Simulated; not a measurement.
## Band structure of YbZn

```xyz
2
Lattice="3.6118 0.0000 0.0000 0.0000 3.6118 0.0000 0.0000 0.0000 3.6118" Properties=species:S:1:pos:R:3 pbc="T T T"
Yb    0.0000    0.0000    0.0000
Zn    1.8059    1.8059    1.8059
```

Atoms are numbered in the order listed.

The cell is the one relaxed in the Materials Project (mp-1703), not relaxed further here; entries there can be hypothetical.

Semilocal functionals without a Hubbard term describe localised f shells poorly; where the shell is localised, the real material differs.

Spin–orbit coupling is left out, though it moves levels of the heavy atoms by tenths of an eV or more.

The calculation used DFT, r2SCAN, all-electron LAPW, scalar-relativistic.

The runs use a Γ-centred 9×9×9 k mesh, Fermi–Dirac smearing of 0.05 eV, basis error target 0.5 meV/atom, no spin polarisation.

Points in fractions of the reciprocal vectors of this cell: Γ (0, 0, 0), X (0, 0.5, 0), M (0.5, 0.5, 0), R (0.5, 0.5, 0.5). The path joins them by straight lines in the order Γ–X–M–Γ–R–X–R–M; legs that retrace an earlier one aren't tabulated. Energies are in eV from the Fermi level.

Q: List the levels at X between -8 and 4 eV.

A: -7.31, -7.21, -7.20 (×2), -7.15, -4.40, -3.53, -0.44, -0.43, -0.41, -0.39 (×2), -0.33 (×2), 1.97, 2.59 (×2).

Q: List the levels at Γ between -8 and 4 eV.

A: -7.48, -7.35 (×2), -7.16 (×3), -0.43 (×3), -0.40, -0.39 (×3), 1.26 (×2).

Q: List the levels at M between -8 and 4 eV.

A: -7.37, -7.29, -7.23 (×2), -7.04, -3.79, -0.71 (×2), -0.46, -0.42 (×2), -0.34, -0.32, 0.05 (×2), 0.85.

Q: What is the band gap?

A: none: bands cross the Fermi level, a metal.

Timing: the run behind this (2 atoms in its input) took 30 s on one thread (processor not recorded). The program was a development build.
